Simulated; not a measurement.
input.yaml

```yaml
crystal:
  lattice:
    - [6.2188310381, 0.0, 0.0]
    - [0.0, 9.95756912, 0.0]
    - [0.0, 0.0, 26.3734766044]
  atoms:
    - { symbol: Al, position: [0.5, 0.9992212452, 0.3033350559] }
    - { symbol: Al, position: [0.5, 0.4992212452, 0.3033350559] }
    - { symbol: Al, position: [0.0, 0.9992212452, 0.3033350559] }
    - { symbol: Al, position: [0.0, 0.4992212452, 0.3033350559] }
    - { symbol: "N", position: [0.5, 0.3082787548, 0.3033350559] }
    - { symbol: "N", position: [0.5, 0.8082787548, 0.3033350559] }
    - { symbol: "N", position: [0.0, 0.3082787548, 0.3033350559] }
    - { symbol: "N", position: [0.0, 0.8082787548, 0.3033350559] }
    - { symbol: Al, position: [0.75, 0.2492212452, 0.3373696641] }
    - { symbol: Al, position: [0.75, 0.7492212452, 0.3373696641] }
    - { symbol: Al, position: [0.25, 0.2492212452, 0.3373696641] }
    - { symbol: Al, position: [0.25, 0.7492212452, 0.3373696641] }
    - { symbol: "N", position: [0.75, 0.0582787548, 0.3373696641] }
    - { symbol: "N", position: [0.75, 0.5582787548, 0.3373696641] }
    - { symbol: "N", position: [0.25, 0.0582787548, 0.3373696641] }
    - { symbol: "N", position: [0.25, 0.5582787548, 0.3373696641] }
    - { symbol: Al, position: [0.75, 0.9992212452, 0.4054388806] }
    - { symbol: Al, position: [0.75, 0.4992212452, 0.4054388806] }
    - { symbol: Al, position: [0.25, 0.9992212452, 0.4054388806] }
    - { symbol: Al, position: [0.25, 0.4992212452, 0.4054388806] }
    - { symbol: "N", position: [0.75, 0.3082787548, 0.4054388806] }
    - { symbol: "N", position: [0.75, 0.8082787548, 0.4054388806] }
    - { symbol: "N", position: [0.25, 0.3082787548, 0.4054388806] }
    - { symbol: "N", position: [0.25, 0.8082787548, 0.4054388806] }
    - { symbol: Al, position: [0.0, 0.2482737877, 0.4376497101] }
    - { symbol: Al, position: [0.0, 0.7482737877, 0.4376497101] }
    - { symbol: Al, position: [0.5, 0.2482737877, 0.4376497101] }
    - { symbol: Al, position: [0.5, 0.7482737877, 0.4376497101] }
    - { symbol: "N", position: [0.0, 0.0580986697, 0.4384951143] }
    - { symbol: "N", position: [0.0, 0.5580986697, 0.4384951143] }
    - { symbol: "N", position: [0.5, 0.0580986697, 0.4384951143] }
    - { symbol: "N", position: [0.5, 0.5580986697, 0.4384951143] }
    - { symbol: Al, position: [0.0, 1.0021905872, 0.5100909349] }
    - { symbol: Al, position: [0.0, 0.5021905872, 0.5100909349] }
    - { symbol: Al, position: [0.5, 1.0021905872, 0.5100909349] }
    - { symbol: Al, position: [0.5, 0.5021905872, 0.5100909349] }
    - { symbol: "N", position: [0.0, 0.3113266654, 0.5076130297] }
    - { symbol: "N", position: [0.0, 0.8113266654, 0.5076130297] }
    - { symbol: "N", position: [0.5, 0.3113266654, 0.5076130297] }
    - { symbol: "N", position: [0.5, 0.8113266654, 0.5076130297] }
    - { symbol: Al, position: [0.25, 0.236356053, 0.5316831518] }
    - { symbol: Al, position: [0.25, 0.736356053, 0.5316831518] }
    - { symbol: Al, position: [0.75, 0.236356053, 0.5316831518] }
    - { symbol: Al, position: [0.75, 0.736356053, 0.5316831518] }
    - { symbol: "N", position: [0.25, 0.059952748, 0.5398064293] }
    - { symbol: "N", position: [0.25, 0.559952748, 0.5398064293] }
    - { symbol: "N", position: [0.75, 0.059952748, 0.5398064293] }
    - { symbol: "N", position: [0.75, 0.559952748, 0.5398064293] }
    - { symbol: Si, position: [0.2992200024, 0.8248171385, 0.6579706003] }
    - { symbol: Cl, position: [0.1611611183, 0.6330307505, 0.6579706003] }
    - { symbol: H, position: [0.3333333333, 0.8692118222, 0.6054026351] }
    - { symbol: H, position: [0.506734248, 0.8205255771, 0.6846565018] }
    - { symbol: H, position: [0.154546175, 0.919411468, 0.6838526639] }
basis:
  ecutwfc: 420
kpoints:
  mp_grid: { grid: [3, 2, 1] }
hamiltonian:
  xc: pbe
  dispersion: d3bj
scf:
  occupations: { method: gaussian, width: 0.05 }
output:
  forces: true
  eigenvalues: true
  write_density: true
  write_potential: true
  elf: true
  volumetric_format: npy
relax:
  adjacent_minimum: "off"
  f_tol: 0.04
  max_steps: 100
  constraints:
    - { sites: [0, 1, 2, 3, 4, 5, 6, 7, 8, 9, 10, 11, 12, 13, 14, 15, 16, 17, 18, 19, 20, 21, 22, 23] }
efield:
  axis: 3
  dipole_correction: true
  ramp_width: 0.04
```

Run as
```bash
dft run input.yaml --threads 4 --pin off --max-ram 12288MiB --backend cpu --events-out ev --progress --plain --runs-dir out
```

These are results of DFT PBE+D3(BJ), scalar-relativistic, plane waves, PAW, not measurements.

From the run's log, abridged (iterations and final results):

```
SCF iter   1: F=—  HF=-23937.809805 eV  |F-HF|=—  |Δ(HF+E_count)|=         —  Δρ=1.51e-3  dr2=6.07e-2  ethr=1.77e-3  p=-0.115 e·Å  D=-1.27e-2 V/Å  ΔV_dip=0.34 eV  dr2_dipole=1.92e-3  V_vac-E_F(+/−)=4.47/4.13 eV  ⟨swp⟩=8.2  Hψ=3542  notcnv=0  defer=145
efield: sawtooth ramp at fractional position 0.9740 (placed from the atoms, in the widest stretch of the axis that holds none; the zero of the levels goes with the place), width 0.0400; the density the first Hamiltonian is built on has a dipole p = -0.115 e·Å; the dipole correction subtracts the counter field D = -1.27e-2 V/Å, which shifts the + side's vacuum level by +0.34 eV against the − side's; the planar-averaged density in the ramp window peaks in size at 4.1e-6 e/Å³
SCF iter   2: F=—  HF=-23937.807639 eV  |F-HF|=—  |Δ(HF+E_count)|=   2.17e-3  Δρ=8.23e-4  dr2=1.35e-2  ethr=2.95e-5  p=-0.061 e·Å  D=-6.81e-3 V/Å  ΔV_dip=0.18 eV  dr2_dipole=1.43e-5  V_vac-E_F(+/−)=4.39/4.21 eV  ⟨swp⟩=2.0  Hψ=1167  notcnv=0  defer=175
SCF iter   3: F=—  HF=-23937.807766 eV  |F-HF|=—  |Δ(HF+E_count)|=   1.27e-4  Δρ=5.09e-4  dr2=5.01e-3  ethr=6.57e-6  p=-0.053 e·Å  D=-5.84e-3 V/Å  ΔV_dip=0.15 eV  dr2_dipole=6.79e-6  V_vac-E_F(+/−)=4.34/4.18 eV  ⟨swp⟩=2.0  Hψ=797  notcnv=0  defer=175
SCF iter   4: F=—  HF=-23937.808530 eV  |F-HF|=—  |Δ(HF+E_count)|=   7.63e-4  Δρ=1.83e-4  dr2=6.82e-4  ethr=2.43e-6  p=-0.046 e·Å  D=-5.07e-3 V/Å  ΔV_dip=0.13 eV  dr2_dipole=1.59e-5  V_vac-E_F(+/−)=4.33/4.20 eV  ⟨swp⟩=2.0  Hψ=789  notcnv=0  defer=175
SCF iter   5: F=—  HF=-23937.808682 eV  |F-HF|=—  |Δ(HF+E_count)|=   1.52e-4  Δρ=5.94e-5  dr2=5.88e-5  ethr=3.31e-7  p=-0.040 e·Å  D=-4.45e-3 V/Å  ΔV_dip=0.12 eV  dr2_dipole=2.31e-6  V_vac-E_F(+/−)=4.32/4.20 eV  ⟨swp⟩=2.0  Hψ=881  notcnv=0  defer=175
SCF iter   6: F=-23937.808709 eV  HF=-23937.808708 eV  |F-HF|=8.04e-7  |Δ(HF+E_count)|=   2.65e-5  Δρ=2.18e-5  dr2=7.89e-6  ethr=1.94e-8  p=-0.041 e·Å  D=-4.60e-3 V/Å  ΔV_dip=0.12 eV  dr2_dipole=6.83e-8  V_vac-E_F(+/−)=4.32/4.20 eV  ⟨swp⟩=38.8  Hψ=9476  notcnv=0
SCF 1 converged in 6 iterations: F = -23937.808709 eV  dr2 = 7.89e-6
relax step   1: F+E_penalty+E_count = -23937.80870884 eV  Δ(F+E_penalty+E_count) = +0.000e0 eV  max|allowed force component| = 7.626e-1 eV/Å  Δτ_max = 0.0000 Å  (6 SCF iters, dr2 threshold 4.00e-5 eV, accepted)
Initial density: handed on by an earlier stage of this run
Initial wavefunctions: those handed on with the density
SCF iter   1: F=—  HF=-23937.916598 eV  |F-HF|=—  |Δ(HF+E_count)|=         —  Δρ=3.40e-3  dr2=1.20e-1  ethr=5.83e-5  p=-0.041 e·Å  D=-4.60e-3 V/Å  ΔV_dip=0.12 eV  dr2_dipole=4.12e-4  V_vac-E_F(+/−)=4.32/4.20 eV  ⟨swp⟩=2.0  Hψ=2483  notcnv=0  defer=173
efield: sawtooth ramp at fractional position 0.9740 (handed on by an earlier solve), width 0.0400; the density the first Hamiltonian is built on has a dipole p = -0.041 e·Å; the dipole correction subtracts the counter field D = -4.60e-3 V/Å, which shifts the + side's vacuum level by +0.12 eV against the − side's; the planar-averaged density in the ramp window peaks in size at 6.4e-7 e/Å³
SCF iter   2: F=—  HF=-23937.896822 eV  |F-HF|=—  |Δ(HF+E_count)|=   1.98e-2  Δρ=1.67e-3  dr2=2.62e-2  ethr=5.81e-5  p=-0.017 e·Å  D=-1.86e-3 V/Å  ΔV_dip=0.05 eV  dr2_dipole=3.73e-6  V_vac-E_F(+/−)=4.25/4.20 eV  ⟨swp⟩=2.0  Hψ=796  notcnv=0  defer=173
SCF iter   3: F=—  HF=-23937.892407 eV  |F-HF|=—  |Δ(HF+E_count)|=   4.42e-3  Δρ=3.03e-4  dr2=1.83e-3  ethr=1.27e-5  p=-0.009 e·Å  D=-1.02e-3 V/Å  ΔV_dip=0.03 eV  dr2_dipole=1.06e-4  V_vac-E_F(+/−)=4.22/4.20 eV  ⟨swp⟩=2.0  Hψ=896  notcnv=0  defer=173
SCF iter   4: F=—  HF=-23937.892202 eV  |F-HF|=—  |Δ(HF+E_count)|=   2.04e-4  Δρ=1.42e-4  dr2=3.79e-4  ethr=8.91e-7  p=0.002 e·Å  D=2.03e-4 V/Å  ΔV_dip=-0.01 eV  dr2_dipole=4.87e-6  V_vac-E_F(+/−)=4.19/4.20 eV  ⟨swp⟩=2.0  Hψ=1004  notcnv=0  defer=175
SCF iter   5: F=-23937.892152 eV  HF=-23937.892164 eV  |F-HF|=1.22e-5  |Δ(HF+E_count)|=   3.86e-5  Δρ=3.70e-5  dr2=2.98e-5  ethr=1.76e-8  p=0.002 e·Å  D=2.53e-4 V/Å  ΔV_dip=-0.01 eV  dr2_dipole=1.37e-6  V_vac-E_F(+/−)=4.19/4.20 eV  ⟨swp⟩=29.5  Hψ=7734  notcnv=0
SCF 2 converged in 5 iterations: F = -23937.892152 eV  dr2 = 2.98e-5
relax step   2: F+E_penalty+E_count = -23937.89215159 eV  Δ(F+E_penalty+E_count) = -8.344e-2 eV  max|allowed force component| = 3.201e-1 eV/Å  Δτ_max = 0.1916 Å  (5 SCF iters, dr2 threshold 3.64e-5 eV, accepted)
SCF iter   1: F=—  HF=-23937.982659 eV  |F-HF|=—  |Δ(HF+E_count)|=         —  Δρ=4.50e-3  dr2=2.12e-1  ethr=6.97e-4  p=0.002 e·Å  D=2.53e-4 V/Å  ΔV_dip=-0.01 eV  dr2_dipole=1.04e-3  V_vac-E_F(+/−)=4.19/4.20 eV  ⟨swp⟩=5.2  Hψ=1836  notcnv=0  defer=164
efield: sawtooth ramp at fractional position 0.9740 (handed on by an earlier solve), width 0.0400; the density the first Hamiltonian is built on has a dipole p = 0.002 e·Å; the dipole correction subtracts the counter field D = 2.53e-4 V/Å, which shifts the + side's vacuum level by -0.01 eV against the − side's; the planar-averaged density in the ramp window peaks in size at 3.4e-7 e/Å³
SCF iter   2: F=—  HF=-23937.949769 eV  |F-HF|=—  |Δ(HF+E_count)|=   3.29e-2  Δρ=2.20e-3  dr2=4.66e-2  ethr=1.03e-4  p=0.046 e·Å  D=5.07e-3 V/Å  ΔV_dip=-0.13 eV  dr2_dipole=6.63e-9  V_vac-E_F(+/−)=4.07/4.20 eV  ⟨swp⟩=2.0  Hψ=1068  notcnv=0  defer=175
SCF iter   3: F=—  HF=-23937.945076 eV  |F-HF|=—  |Δ(HF+E_count)|=   4.69e-3  Δρ=3.41e-4  dr2=2.45e-3  ethr=2.26e-5  p=0.035 e·Å  D=3.93e-3 V/Å  ΔV_dip=-0.10 eV  dr2_dipole=1.59e-4  V_vac-E_F(+/−)=4.09/4.20 eV  ⟨swp⟩=2.0  Hψ=896  notcnv=0  defer=175
SCF iter   4: F=—  HF=-23937.942818 eV  |F-HF|=—  |Δ(HF+E_count)|=   2.26e-3  Δρ=1.57e-4  dr2=5.08e-4  ethr=1.19e-6  p=0.048 e·Å  D=5.34e-3 V/Å  ΔV_dip=-0.14 eV  dr2_dipole=2.21e-5  V_vac-E_F(+/−)=4.06/4.20 eV  ⟨swp⟩=2.0  Hψ=948  notcnv=0  defer=175
SCF iter   5: F=—  HF=-23937.942763 eV  |F-HF|=—  |Δ(HF+E_count)|=   5.51e-5  Δρ=5.68e-5  dr2=6.24e-5  ethr=2.47e-7  p=0.045 e·Å  D=4.96e-3 V/Å  ΔV_dip=-0.13 eV  dr2_dipole=1.27e-7  V_vac-E_F(+/−)=4.07/4.20 eV  ⟨swp⟩=2.0  Hψ=892  notcnv=0  defer=174
   ...
Work function:   Φ+ = 3.4090 eV   Φ− = 4.1977 eV
Levels:          The Fermi level and band energies are counted from a zero that moves with the ramp; work functions are not
--- Per-component energies (eV) ---
  E_band       = -1269.316036
  E_kinetic    = 4031.309617
  E_local      = -125155.523086  (includes V_loc(G=0)·N_el)
  E_nonlocal   = 1393.953193
  E_hartree    = 60890.062611
  E_xc         = -2616.856774
  E_vxc        = -2771.778199  (∫ρ·V_xc dr)
  E_paw        = -15454.805242  (= ΣΔE_a)
  E_vpaw       = -556.751368  (= ΣTr[D̂ρ^β])
  E_aug_tail   = -0.001372  (compensation charges beyond the density's cutoff)
  E_efield     = 0.004035  (sawtooth field / dipole correction)
  E_vefield    = 9.349181  (∫n·V_field dr)
  E_ewald      = 52983.850154
  E_disp       = -10.225279  (pairwise vdW)
  E_smearing   =  0.000000  (= −TS)
--- Forces (eV/Å), atoms counted from 1 ---
  atom   1  Al    -0.00198867    -1.82394200     1.86945562
  atom   2  Al    -0.00357281    -1.79991169     1.88155853
  atom   3  Al     0.00198719    -1.82145204     1.87220308
  atom   4  Al     0.00354672    -1.80104566     1.88320748
  atom   5  N      0.00172902     0.79048024     0.35818692
  atom   6  N      0.00095041     0.81079304     0.33866263
  atom   7  N     -0.00179943     0.79001359     0.35843288
  atom   8  N     -0.00077888     0.80915271     0.34382988
  atom   9  Al    -0.00110929     1.01931979    -1.74867398
  atom  10  Al    -0.00775563     1.02013945    -1.68966667
  atom  11  Al     0.00099128     1.02047158    -1.74343609
  atom  12  Al     0.00872775     1.01316428    -1.67943977
  atom  13  N     -0.00302923     0.33066660    -1.28376709
  atom  14  N     -0.00094961     0.30945113    -1.32088836
  atom  15  N      0.00280591     0.33116309    -1.29225556
  atom  16  N      0.00014179     0.30843737    -1.33354842
  atom  17  Al    -0.01386355    -0.36429054     0.35558570
  atom  18  Al    -0.01699570    -0.27445742     0.36711491
  atom  19  Al     0.01098559    -0.37962510     0.33792761
  atom  20  Al     0.00973897    -0.27865230     0.33250180
  atom  21  N     -0.01615329    -0.01431538     0.42851181
  atom  22  N     -0.01361432     0.02949054     0.42873285
  atom  23  N      0.01346476    -0.01430681     0.40235433
  atom  24  N      0.02859478    -0.00564361     0.53230813
  atom  25  Al     0.00018588    -0.00130270     0.00009156
  atom  26  Al     0.00032411    -0.00003936    -0.00222691
  atom  27  Al    -0.00032063    -0.00038536     0.00019282
  atom  28  Al    -0.00162807    -0.00026630     0.00107963
  atom  29  N      0.00044652    -0.00030850    -0.00046001
  atom  30  N      0.00135404     0.00055852     0.00056841
  atom  31  N      0.00081449     0.00050523     0.00023093
  atom  32  N      0.00038893    -0.00030591     0.00009564
  atom  33  Al    -0.00021158     0.00032393     0.00215276
  atom  34  Al    -0.00019323     0.00029139     0.00072840
  atom  35  Al     0.00259472     0.00075674     0.00184482
  atom  36  Al    -0.00221754    -0.00073943     0.00008372
  atom  37  N      0.00200101     0.00016716     0.00070320
  atom  38  N     -0.00362856    -0.00076014     0.00274763
  atom  39  N     -0.00185253    -0.00045992    -0.00030842
  atom  40  N      0.00295318     0.00086106    -0.00083135
  atom  41  Al    -0.00065138    -0.00250003    -0.00079056
  atom  42  Al    -0.00392928     0.00223042     0.00316215
  atom  43  Al    -0.00030346     0.00133663    -0.00027143
  atom  44  Al    -0.00296305    -0.00258130    -0.00019978
  atom  45  N      0.00030068    -0.00186858    -0.00186736
  atom  46  N      0.00358949     0.00386772    -0.00061265
  atom  47  N     -0.00031039    -0.00043519     0.00155259
  atom  48  N      0.00485574    -0.00245325    -0.00219816
  atom  49  Si    -0.01590264    -0.01177777    -0.01126678
  atom  50  Cl     0.01693465     0.00181090     0.00250083
  atom  51  H     -0.00370116     0.00311322     0.00564088
  atom  52  H     -0.00095961     0.00623604    -0.00382748
  atom  53  H     -0.00004711    -0.00075556     0.00243146
--- Band table (eV) ---
  k-point 0: bands = ["-17.6495", "-16.1038", "-15.4671", "-15.4144", "-15.3095", "-14.6724", "-14.6381", "-14.6047", "-14.5843", "-14.5401", "-14.4271", "-14.3419", "-14.0269", "-13.9112", "-13.8075", "-13.7902", "-13.6492", "-13.5192", "-13.1733", "-13.1000", "-12.9990", "-12.8684", "-12.7378", "-12.4804", "-12.4123", "-10.2958", "-7.1289", "-6.8183", "-6.7232", "-6.5309", "-6.4618", "-6.3958", "-6.3747", "-6.3412", "-6.2251", "-6.1876", "-6.1356", "-6.0019", "-5.9160", "-5.8641", "-5.8070", "-5.5810", "-5.4813", "-5.4186", "-4.9523", "-4.9091", "-4.8169", "-4.8120", "-4.7039", "-4.6410", "-4.6341", "-4.5872", "-4.3362", "-4.2691", "-4.2142", "-4.0747", "-4.0348", "-3.9240", "-3.8546", "-3 ...
  k-point 1: bands = ["-17.6495", "-15.9200", "-15.8596", "-15.3361", "-15.2883", "-14.5896", "-14.5782", "-14.5368", "-14.5115", "-14.4959", "-14.4897", "-14.2746", "-14.2307", "-13.9065", "-13.8547", "-13.7396", "-13.6955", "-13.4049", "-13.3144", "-12.9942", "-12.9119", "-12.9013", "-12.8735", "-12.4516", "-12.4425", "-10.2955", "-7.1495", "-6.5764", "-6.5566", "-6.4857", "-6.4598", "-6.3996", "-6.3970", "-6.2370", "-6.0946", "-6.0548", "-6.0364", "-6.0050", "-6.0035", "-5.9640", "-5.9220", "-5.6168", "-5.6098", "-5.4860", "-5.4395", "-5.3129", "-5.1313", "-5.1060", "-5.0704", "-4.9112", "-4.3576", "-4.0156", "-3.9609", "-3.8656", "-3.8529", "-3.8446", "-3.8142", "-3.6649", "-3.6243", "-3 ...
  k-point 2: bands = ["-17.6454", "-15.8583", "-15.2645", "-15.2216", "-15.2109", "-15.1104", "-14.7900", "-14.7313", "-14.6388", "-14.5148", "-14.4142", "-14.3717", "-14.1831", "-14.0292", "-14.0000", "-13.7962", "-13.6175", "-13.3789", "-13.0970", "-13.0894", "-12.9494", "-12.9438", "-12.6627", "-12.6016", "-12.5294", "-10.3838", "-6.9382", "-6.5152", "-6.3418", "-6.1323", "-6.0619", "-6.0481", "-6.0027", "-5.9431", "-5.9196", "-5.9143", "-5.8781", "-5.7517", "-5.6728", "-5.6137", "-5.5809", "-5.4028", "-5.3179", "-5.1751", "-5.1216", "-5.0809", "-4.9149", "-4.8692", "-4.8040", "-4.7427", "-4.4934", "-4.4732", "-4.4522", "-4.4189", "-4.3557", "-4.2779", "-4.2030", "-4.0702", "-4.0557", "-3 ...
  k-point 3: bands = ["-17.6454", "-15.6846", "-15.6246", "-15.1441", "-15.0969", "-15.0849", "-15.0242", "-14.7053", "-14.6581", "-14.4224", "-14.3800", "-14.1230", "-14.0842", "-14.0794", "-14.0383", "-13.8256", "-13.7835", "-13.2911", "-13.1979", "-13.0806", "-12.9667", "-12.8013", "-12.7903", "-12.5714", "-12.5618", "-10.3839", "-6.9466", "-6.3372", "-6.1528", "-6.1310", "-6.0905", "-6.0430", "-6.0301", "-6.0068", "-5.9260", "-5.8410", "-5.8310", "-5.7466", "-5.7324", "-5.5585", "-5.5541", "-5.5431", "-5.5049", "-5.4263", "-5.3549", "-5.1947", "-5.0831", "-4.8880", "-4.7712", "-4.7020", "-4.5955", "-4.4652", "-4.3963", "-4.3593", "-4.2275", "-3.8732", "-3.8695", "-3.8500", "-3.7773", "-3 ...
--- Relaxed structure (25 steps of the walk, 24 accepted, 0 SCFs on fresh bases) ---
  F+E_penalty+E_count = -23938.23214342 eV   max|allowed force component| = 1.693e-2 eV/Å
  atoms:
    - { symbol: Al, position: [0.5, 0.9992212452, 0.3033350559] }
    - { symbol: Al, position: [0.5, 0.49922124, 0.3033350559] }
    - { symbol: Al, position: [0.0, 0.9992212452, 0.3033350559] }
    - { symbol: Al, position: [0.0, 0.49922124, 0.3033350559] }
    - { symbol: N, position: [0.5, 0.3082787548, 0.3033350559] }
    - { symbol: N, position: [0.5, 0.80827875, 0.3033350559] }
    - { symbol: N, position: [0.0, 0.3082787548, 0.3033350559] }
    - { symbol: N, position: [0.0, 0.80827875, 0.3033350559] }
    - { symbol: Al, position: [0.75000000, 0.2492212452, 0.33736966] }
    - { symbol: Al, position: [0.75000000, 0.7492212452, 0.33736966] }
    - { symbol: Al, position: [0.25, 0.2492212452, 0.33736966] }
    - { symbol: Al, position: [0.25, 0.7492212452, 0.33736966] }
    - { symbol: N, position: [0.75000000, 0.05827875, 0.33736966] }
    - { symbol: N, position: [0.75000000, 0.5582787548, 0.33736966] }
    - { symbol: N, position: [0.25, 0.05827875, 0.33736966] }
    - { symbol: N, position: [0.25, 0.5582787548, 0.33736966] }
    - { symbol: Al, position: [0.75000000, 0.9992212452, 0.4054388806] }
    - { symbol: Al, position: [0.75000000, 0.49922124, 0.4054388806] }
    - { symbol: Al, position: [0.25, 0.9992212452, 0.4054388806] }
    - { symbol: Al, position: [0.25, 0.49922124, 0.4054388806] }
    - { symbol: N, position: [0.75000000, 0.3082787548, 0.4054388806] }
    - { symbol: N, position: [0.75000000, 0.80827875, 0.4054388806] }
    - { symbol: N, position: [0.25, 0.3082787548, 0.4054388806] }
    - { symbol: N, position: [0.25, 0.80827875, 0.4054388806] }
    - { symbol: Al, position: [5.58336784e-5, 0.24845944, 0.43745471] }
    - { symbol: Al, position: [-0.00056023, 0.74832632, 0.43785920] }
    - { symbol: Al, position: [0.49992669, 0.24828499, 0.43750045] }
    - { symbol: Al, position: [0.50071115, 0.74854879, 0.43803790] }
    - { symbol: N, position: [0.00012547, 0.05833467, 0.43851450] }
    - { symbol: N, position: [0.00015435, 0.55805380, 0.43835931] }
    - { symbol: N, position: [0.49983814, 0.05803611, 0.43869531] }
    - { symbol: N, position: [0.49975734, 0.55823322, 0.43843909] }
    - { symbol: Al, position: [-0.00042626, 1.00196614, 0.50974147] }
    - { symbol: Al, position: [-0.00040458, 0.50235563, 0.50975634] }
    - { symbol: Al, position: [0.50039996, 1.00187884, 0.51021841] }
    - { symbol: Al, position: [0.50008719, 0.50250769, 0.50987633] }
    - { symbol: N, position: [0.00059082, 0.31136991, 0.50724562] }
    - { symbol: N, position: [-0.00070073, 0.81092854, 0.50745104] }
    - { symbol: N, position: [0.49928879, 0.31138915, 0.50730846] }
    - { symbol: N, position: [0.50178483, 0.81090589, 0.50819639] }
    - { symbol: Al, position: [0.24987716, 0.23627857, 0.53115219] }
    - { symbol: Al, position: [0.24999045, 0.73632517, 0.53161296] }
    - { symbol: Al, position: [0.75001915, 0.23752300, 0.53108597] }
    - { symbol: Al, position: [0.75145582, 0.73653447, 0.53427161] }
    - { symbol: N, position: [0.24951332, 0.05988873, 0.54036433] }
    - { symbol: N, position: [0.24954306, 0.55953240, 0.54000725] }
    - { symbol: N, position: [0.75041140, 0.06136277, 0.53980629] }
    - { symbol: N, position: [0.74997919, 0.55842522, 0.53955904] }
    - { symbol: Si, position: [0.10328309, 0.82559659, 0.64917261] }
    - { symbol: Cl, position: [-0.22334463, 0.81307377, 0.63022493] }
    - { symbol: H, position: [0.23067696, 0.83974623, 0.60130789] }
    - { symbol: H, position: [0.16027502, 0.70114035, 0.67702780] }
    - { symbol: H, position: [0.12907806, 0.94945881, 0.67985517] }
```

The relaxation met its thresholds.

It took 13 min on 4 threads of Intel(R) Xeon(R) Platinum 8488C (Sapphire Rapids) (shared host), peak memory 3.9 GiB.